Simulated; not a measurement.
# TlPd3 (P4/mmm): equation of state

Aim: energy against volume of TlPd3 in PBE, for its equilibrium volume and stiffness.

Everything below comes from runs of the program. Logs are shortened: lines on timing, memory, paths and dates and some standing lists are left out, and cuts for length are marked.

## 1. Starting point

The structure is tetragonal, space group P4/mmm (No. 123). The conventional cell has a = 4.048 Å, b = 4.048 Å, c = 4.065 Å, α = 90.00°, β = 90.00°, γ = 90.00°. Around Tl (site symmetry 4/mmm) lie 12 Pd at 2.86 to 2.87 Å. Pd (site symmetry mmm) is surrounded by 8 Pd at 2.86 to 2.87 Å and 4 Tl at 2.87 Å. Pd (site symmetry 4/mmm) has 4 Tl at 2.86 Å and 8 Pd at 2.87 Å as nearest neighbours.

The cell comes from a database or a generator and needn't be the stable form of this composition.

## 2. Single point, PBE, 15.65 Å³/atom (volume scaled by 0.94)

input.yaml

```yaml
crystal:
  lattice:
    - [3.9650951329, 0.0, 0.0]
    - [0.0, 3.9650951329, 0.0]
    - [0.0, 0.0, 3.9824048015]
  atoms:
    - { symbol: Tl, position: [0.0, 0.0, 0.0] }
    - { symbol: Pd, position: [0.0, 0.5, 0.5] }
    - { symbol: Pd, position: [0.5, 0.0, 0.5] }
    - { symbol: Pd, position: [0.5, 0.5, 0.0] }
hamiltonian:
  xc: pbe
  pseudopotentials: { kind: paw }
kpoints:
  mp_grid: { grid: [7, 7, 7] }
scf:
  occupations: { method: fermi_dirac, width: 0.05 }
output:
  forces: true
  stress: true
  eigenvalues: true
  write_density: true
  write_potential: true
  elf: true
  volumetric_format: npy
```

Potentials or basis: built-in PAW.

On the command line:

```sh
$ dft run input.yaml --threads 2 --pin off --max-ram 5120MiB --backend cpu --events-out ev --progress --plain --runs-dir out
```

What it wrote:

```text
Warning: RAYON_NUM_THREADS=2 ignored (pool sized by the plan → 2); use --threads N
Engine: dft, aarch64-unknown-linux-gnu
Pseudopotentials: kind: paw
Pseudopotential: Tl, paw, valence charge 13, recommended cutoff 420 eV (normal), Tl.paw
Pseudopotential: Pd, paw, valence charge 18, recommended cutoff 420 eV (normal), Pd.paw
Functional definition: PBE
  parameter kappa = 0.804
  parameter beta = 0.06672455060314922
  exchange = pbe_x(kappa = kappa, mu = beta*pi^2/3)
  correlation = pbe_c(beta = beta)
Crystal: 4 atoms, lattice volume = 62.611 Å³
Basis set: ecut = 420 eV, 1221 PW (Γ), exchange–correlation on 54×54×54 points (8 copies of the dense FFT grid, shifted against one another)
Bands: 41, of which v1, the nominal top of the filled ones, is band 34 counted from 1 (33 counted from 0)
Symmetry: 16 space group operations
Space group: P4/mmm (ITA 123), of the structure as read, at distance tolerance 4.0e-5 Å
k-points: 40 of 343
Non-local potential: Tl, projectors of the file, l = 0: 2, l = 1: 2, l = 2: 2, l = 3: 1
Non-local potential: Pd, projectors of the file, l = 0: 2, l = 1: 2, l = 2: 2, l = 3: 1
PAW form: soft (Blöchl's): semilocal exchange-correlation on the pseudo side does not see the compensation charge
PAW one-centre angular grid: Tl, 590 points (default); XC on 64 Gauss nodes
PAW one-centre angular grid: Pd, 590 points (default); XC on 64 Gauss nodes
Initial density: superposition of atomic densities (neutral atoms: chi_scale 0, normalization atom), corrected by the library's trained network
Initial wavefunctions: pseudopotential atomic-orbital guess
Functional: x = pbe(κ = 0.804, μ = 0.2195149727645171), c = pbe(β = 0.06672455060314922)
SCF iter   1: F=—  HF=-32363.185260 eV  |F-HF|=—  |Δ(HF+E_count)|=         —  Δρ=5.34e-3  dr2=9.26e-3  ethr=1.77e-3  ⟨swp⟩=6.1  Hψ=6335  notcnv=0  defer=2
preconditioner: auto → Kerker (q_TF=auto, 2.759 Å⁻¹)  [metal: Δε(μ)=0.059 eV  Ē_g=11.257 eV  σ=0.050 eV  W_gap=0.27  n_scr=26 (ndim 8)  ℏωp=30.8 eV  f_vac=0.000  D(μ)=3.31/eV (n_scr^D=26)]
SCF iter   2: F=—  HF=-32363.184898 eV  |F-HF|=—  |Δ(HF+E_count)|=   3.62e-4  Δρ=2.50e-3  dr2=1.89e-3  ethr=1.38e-5  ⟨swp⟩=1.4  Hψ=2024  notcnv=0  defer=24
SCF iter   3: F=—  HF=-32363.184803 eV  |F-HF|=—  |Δ(HF+E_count)|=   9.48e-5  Δρ=4.47e-4  dr2=1.13e-4  ethr=2.82e-6  ⟨swp⟩=2.0  Hψ=1939  notcnv=0  defer=24
SCF iter   4: F=—  HF=-32363.184796 eV  |F-HF|=—  |Δ(HF+E_count)|=   7.19e-6  Δρ=1.24e-4  dr2=1.20e-5  ethr=1.69e-7  ⟨swp⟩=1.9  Hψ=1805  notcnv=0  defer=24
SCF iter   5: F=—  HF=-32363.184819 eV  |F-HF|=—  |Δ(HF+E_count)|=   2.31e-5  Δρ=2.90e-5  dr2=8.46e-7  ethr=1.79e-8  ⟨swp⟩=2.4  Hψ=2290  notcnv=0  defer=24
SCF iter   6: F=-32363.184819 eV  HF=-32363.184819 eV  |F-HF|=5.29e-8  |Δ(HF+E_count)|=   1.24e-7  Δρ=7.24e-6  dr2=6.94e-8  ethr=1.49e-10  ⟨swp⟩=10.8  Hψ=10283  notcnv=0
SCF 1 converged in 6 iterations: F = -32363.184819 eV  dr2 = 6.94e-8
SCF converged after 6 iterations
Free energy (F): -32363.184819 eV
Harris-Foulkes:  -32363.184819 eV  (|F-HF|=5.29e-8)
Internal energy: -32363.155632 eV  (E = F + TS)
E sigma→0 (E₀):  -32363.170226 eV
Entropy (-TS):   -0.029186 eV (-7.297 meV/atom)
Fermi energy:    19.177722 eV
--- Per-component energies (eV) ---
  E_band       = -318.745835
  E_kinetic    = 1889.563754
  E_local      = -6186.447364  (includes V_loc(G=0)·N_el)
  E_nonlocal   = 970.867490
  E_hartree    = 2530.293025
  E_xc         = -738.503014
  E_vxc        = -780.089476  (∫ρ·V_xc dr)
  E_paw        = -21422.883449  (= ΣΔE_a)
  E_vpaw       = -1273.239477  (= ΣTr[D̂ρ^β])
  E_aug_tail   = 0.000711  (compensation charges beyond the density's cutoff)
  E_ewald      = -9406.046786
  E_smearing   = -0.029186  (= −TS)
  E_closure    = 0.000000  (closes the sum)
  Σ components = -32363.184819   (vs F -32363.184819, Δ=0.00e0)
--- Forces (eV/Å), atoms counted from 1 ---
  atom   1  Tl     0.00000000    -0.00000000    -0.00000000
  atom   2  Pd     0.00000000    -0.00000000    -0.00000000
  atom   3  Pd     0.00000000    -0.00000000    -0.00000000
  atom   4  Pd     0.00000000    -0.00000000    -0.00000000
  max |Σ_I F_I| component: 1.39e-28 eV/Å
--- Stress (GPa, compression-positive) ---
       14.515841      -0.000000       0.000000
       -0.000000      14.515841      -0.000000
        0.000000      -0.000000      14.344980
  P = ⅓ Tr σ = 14.4589 GPa (144.589 kbar)
--- Band table (eV; the first three rows and the last of 40) ---
  k-point 0: bands = ["-64.7538", "-64.7139", "-64.7084", "-30.6053", "-30.6053", "-30.6027", "-30.5020", "-30.5020", "-30.4956", "-30.3528", "-30.3492", "-30.3492", "7.5226", "7.5271", "7.6811", "7.6869", "7.6869", "9.4055", "13.9254", "15.1875", "15.1939", "15.1939", "15.5618", "15.5760", "17.5969", "17.6068", "17.6068", "18.4055", "18.4323", "18.9139", "19.3393", "19.3393", "19.3656", "20.3338", "20.4099", "20.4099", "24.3830", "27.9175", "27.9917", "29.6743", "29.7192"]
  k-point 1: bands = ["-64.7519", "-64.7159", "-64.7084", "-30.5991", "-30.5991", "-30.5933", "-30.5042", "-30.5042", "-30.4961", "-30.3635", "-30.3534", "-30.3534", "7.5460", "7.5807", "7.6881", "7.7093", "7.7093", "9.6220", "14.0615", "15.1949", "15.2523", "15.2523", "15.4013", "15.6955", "17.3004", "17.3004", "17.5496", "18.1798", "18.4091", "18.7713", "18.8093", "18.8093", "19.3237", "19.3660", "21.3497", "21.3497", "24.8928", "27.9877", "28.5419", "29.5363", "29.5363"]
  k-point 2: bands = ["-64.7465", "-64.7212", "-64.7084", "-30.5831", "-30.5831", "-30.5680", "-30.5110", "-30.5110", "-30.4972", "-30.3916", "-30.3630", "-30.3630", "7.5988", "7.6991", "7.7040", "7.7610", "7.7610", "10.2476", "14.3487", "14.8440", "15.2125", "15.3693", "15.3693", "16.0317", "16.8314", "16.8314", "17.4433", "17.4472", "18.1375", "18.1375", "18.1806", "18.2232", "18.5108", "19.3669", "22.9471", "22.9471", "24.8650", "28.0079", "28.4641", "28.4641", "28.9653"]
  k-point 39: bands = ["-64.7307", "-64.7232", "-64.7219", "-30.6159", "-30.6119", "-30.6112", "-30.6026", "-30.4280", "-30.4270", "-30.4223", "-30.3347", "-30.3276", "7.6006", "7.6060", "7.6078", "7.9512", "7.9566", "11.4534", "14.9386", "15.1563", "15.1650", "16.2215", "16.2326", "16.3853", "16.7701", "17.1367", "17.1453", "17.7703", "17.7730", "17.9839", "18.2102", "18.2129", "19.0175", "19.4307", "19.4366", "19.9521", "21.4769", "25.0145", "25.0235", "25.7725", "33.7329"]
```

v_z.tsv:

```text
# z_ang	v_es[eV]	v_tot[eV]
# format = dft-planar-average/11
# xc	pbe
# density_cutoff_ev	1680
# datasets	Tl=:simpson_from_first_knot:soft	Pd=:simpson_from_first_knot:soft
# lattice	3.965095133	0.000000000	0.000000000
# lattice	0.000000000	3.965095133	0.000000000
# lattice	0.000000000	0.000000000	3.982404801
# sites	4
# site	81	0.000000000	0.000000000	0.000000000
# site	46	0.000000000	1.982547566	1.991202401
# site	46	1.982547566	0.000000000	1.991202401
# site	46	1.982547566	1.982547566	0.000000000
0.000000	3.526051e0	-1.125074e1
0.147496	4.084100e0	-1.053176e1
0.294993	5.670037e0	-8.475009e0
0.442489	8.065571e0	-5.346487e0
0.589986	1.100802e1	-1.515667e0
0.737482	1.408028e1	2.441565e0
[... 19 lines left out ...]
3.687412	5.670037e0	-8.475009e0
3.834908	4.084100e0	-1.053176e1
```

Run time: 3.5 s. Hardware: 2 threads of Arm Neoverse V2, shared host; peak memory 0.37 GiB.

Results:

* Free energy: -32363.1848 eV
* Pressure: 14.5 GPa
* Band gap on the k mesh: none (metal or under the smearing width)

## 3. Single point, PBE, 15.99 Å³/atom (volume scaled by 0.96)

input.yaml: that of step 2 with these lines changed.

```diff
@@ -2,5 +2,5 @@
   lattice:
-    - [3.9650951329, 0.0, 0.0]
-    - [0.0, 3.9650951329, 0.0]
-    - [0.0, 0.0, 3.9824048015]
+    - [3.9930192581, 0.0, 0.0]
+    - [0.0, 3.9930192581, 0.0]
+    - [0.0, 0.0, 4.0104508298]
   atoms:
@@ -21,5 +21 @@
   eigenvalues: true
-  write_density: true
-  write_potential: true
-  elf: true
-  volumetric_format: npy
```

Potentials or basis: built-in PAW.

On the command line:

```sh
$ dft run input.yaml --threads 2 --pin off --max-ram 5120MiB --backend cpu --events-out ev --progress --plain --runs-dir out
```

Run time: 2.2 s. Hardware: 2 threads of Arm Neoverse V2, shared host; peak memory 0.37 GiB.

It converged, with:

- Free energy: -32363.2873 eV
- Pressure: 10.3 GPa
- Band gap on the k mesh: none (metal or under the smearing width)

## 4. Single point, PBE, 16.32 Å³/atom (volume scaled by 0.98)

input.yaml: that of step 3 with these lines changed.

```diff
@@ -2,5 +2,5 @@
   lattice:
-    - [3.9930192581, 0.0, 0.0]
-    - [0.0, 3.9930192581, 0.0]
-    - [0.0, 0.0, 4.0104508298]
+    - [4.0205581922, 0.0, 0.0]
+    - [0.0, 4.0205581922, 0.0]
+    - [0.0, 0.0, 4.0381099854]
   atoms:
```

On the command line:

```sh
$ dft run input.yaml --threads 2 --pin off --max-ram 5120MiB --backend cpu --events-out ev --progress --plain --runs-dir out
```

It took 2.2 s on 2 threads of Arm Neoverse V2, shared host; peak memory 0.37 GiB.

The run converged. Its results:

```yaml
Free_energy: -32363.3573 eV
Pressure: 6.6 GPa
Band_gap_on_the_k_mesh: none (metal or under the smearing width)
```

## 5. Single point, PBE, 16.65 Å³/atom

input.yaml: that of step 4 with these lines changed.

```diff
@@ -2,5 +2,5 @@
   lattice:
-    - [4.0205581922, 0.0, 0.0]
-    - [0.0, 4.0205581922, 0.0]
-    - [0.0, 0.0, 4.0381099854]
+    - [4.04772495, 0.0, 0.0]
+    - [0.0, 4.04772495, 0.0]
+    - [0.0, 0.0, 4.06539534]
   atoms:
```

On the command line:

```sh
$ dft run input.yaml --threads 2 --pin off --max-ram 5120MiB --backend cpu --events-out ev --progress --plain --runs-dir out
```

Run time: 2.3 s. Hardware: 2 threads of Arm Neoverse V2, shared host; peak memory 0.37 GiB.

Results (log left out):

```yaml
Free_energy: -32363.3987 eV
Pressure: 3.4 GPa
Band_gap_on_the_k_mesh: none (metal or under the smearing width)
```

## 6. Single point, PBE, 16.98 Å³/atom (volume scaled by 1.02)

input.yaml: that of step 5 with these lines changed.

```diff
@@ -2,5 +2,5 @@
   lattice:
-    - [4.04772495, 0.0, 0.0]
-    - [0.0, 4.04772495, 0.0]
-    - [0.0, 0.0, 4.06539534]
+    - [4.0745318567, 0.0, 0.0]
+    - [0.0, 4.0745318567, 0.0]
+    - [0.0, 0.0, 4.0923192726]
   atoms:
```

Potentials or basis: built-in PAW.

On the command line:

```sh
$ dft run input.yaml --threads 2 --pin off --max-ram 5120MiB --backend cpu --events-out ev --progress --plain --runs-dir out
```

Run time: 2.3 s. Hardware: 2 threads of Arm Neoverse V2, shared host; peak memory 0.38 GiB.

It converged, with:

```yaml
Free_energy: -32363.4149 eV
Pressure: 0.6 GPa
Band_gap_on_the_k_mesh: none (metal or under the smearing width)
```

## 7. Single point, PBE, 17.32 Å³/atom (volume scaled by 1.04)

input.yaml: that of step 6 with these lines changed.

```diff
@@ -2,5 +2,5 @@
   lattice:
-    - [4.0745318567, 0.0, 0.0]
-    - [0.0, 4.0745318567, 0.0]
-    - [0.0, 0.0, 4.0923192726]
+    - [4.1009905972, 0.0, 0.0]
+    - [0.0, 4.1009905972, 0.0]
+    - [0.0, 0.0, 4.118893519]
   atoms:
```

On the command line:

```sh
$ dft run input.yaml --threads 2 --pin off --max-ram 5120MiB --backend cpu --events-out ev --progress --plain --runs-dir out
```

Run time: 2.3 s. Hardware: 2 threads of Arm Neoverse V2, shared host; peak memory 0.38 GiB.

It converged, with:

| Quantity | Value |
| --- | --- |
| Free energy | -32363.4090 eV |
| Pressure | -1.9 GPa |
| Band gap on the k mesh | none (metal or under the smearing width) |

## 8. Single point, PBE, 17.65 Å³/atom (volume scaled by 1.06)

input.yaml: that of step 7 with these lines changed.

```diff
@@ -2,5 +2,5 @@
   lattice:
-    - [4.1009905972, 0.0, 0.0]
-    - [0.0, 4.1009905972, 0.0]
-    - [0.0, 0.0, 4.118893519]
+    - [4.1271122607, 0.0, 0.0]
+    - [0.0, 4.1271122607, 0.0]
+    - [0.0, 0.0, 4.1451292169]
   atoms:
@@ -21 +21,5 @@
   eigenvalues: true
+  write_density: true
+  write_potential: true
+  elf: true
+  volumetric_format: npy
```

On the command line:

```sh
$ dft run input.yaml --threads 2 --pin off --max-ram 5120MiB --backend cpu --events-out ev --progress --plain --runs-dir out
```

Wall time 3.4 s (2 threads of Arm Neoverse V2, shared host); peak memory 0.38 GiB.

It converged, with:

* Free energy: -32363.3836 eV
* Pressure: -4.1 GPa
* Band gap on the k mesh: none (metal or under the smearing width)

## 9. Equation of state, PBE

Potentials or basis: built-in PAW.

No new run: the results of the series are fitted here.

What came out:

* Equilibrium volume: 17.06 Å³/atom
* Bulk modulus at fixed shape and positions: 132 GPa
* Pressure derivative of the bulk modulus: 5.6

Energy against volume, from the lowest point:
```tsv
volume (Å³/atom)	energy (meV/atom)
15.653	57.52
15.986	31.89
16.319	14.39
16.652	4.05
16.985	0.00
17.318	1.48
17.651	7.81
```

Caveat: the cell was scaled at fixed shape and fractional positions, which overstates the stiffness of a crystal with free parameters, most of all of layers and chains. Spin-orbit coupling is left out, which matters for the levels of Tl.
